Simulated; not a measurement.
Wanted: the native input for a run.

```
Task                : single point
Functional          : PBE
Potentials or basis : built-in PAW
Cutoff              : 420 eV (not typed: the program's choice for these potentials)
k mesh              : 10 × 10 × 6
Occupations         : fermi-dirac, width 0.05 eV
Spin                : collinear spin, ferromagnetic start
Starting moments    : [1.5, 1.5] μB
Fixed moment        : 3 μB
```

Crystal: Fe.

```
CELL_PARAMETERS angstrom
2.43416 0.00000 0.00000
-1.21708 2.10804 0.00000
0.00000 0.00000 3.84193
ATOMIC_POSITIONS crystal
Fe 0.66667 0.33333 0.75000
Fe 0.33333 0.66667 0.25000
```

This isn't the form of Fe at room conditions, which is bcc.

These files were run (other wordings do the same):

input.yaml

```yaml
crystal:
  lattice:
    - [2.4341575853, 0.0, 0.0]
    - [-1.2170787927, 2.1080423057, 0.0]
    - [0.0, 0.0, 3.84193447]
  atoms:
    - { symbol: Fe, position: [0.6666666667, 0.3333333333, 0.75], spin: 1.5 }
    - { symbol: Fe, position: [0.3333333333, 0.6666666667, 0.25], spin: 1.5 }
hamiltonian:
  xc: pbe
  pseudopotentials: { kind: paw }
magnetization:
  spin_polarized: true
  initial_magnetization: 3.0
  spin_locking: { lock_magnetization: hard }
kpoints:
  mp_grid: { grid: [10, 10, 6] }
scf:
  occupations: { method: fermi_dirac, width: 0.05 }
  lower_state_search: "off"
output:
  forces: true
  stress: true
  eigenvalues: true
```

Potentials or basis: built-in PAW.

Command:

```console
$ dft run input.yaml --threads 2 --pin off --max-ram 5632MiB --backend cpu --events-out ev --progress --plain --runs-dir out
```

It gave:

```yaml
Pressure: 30.9 GPa
Net_moment: 3.00 μB per cell
Absolute_moment: 3.06 μB per cell
Site_moments: Fe +1.49 μB
```

Caveat: the pressure on the cell as given is tens of GPa; the total moment is fixed, so each spin has its own Fermi level; the thresholds are loose for stress.

It took 1.9 s on 2 threads of Arm Neoverse V2, on a shared host, peak memory 0.28 GiB.
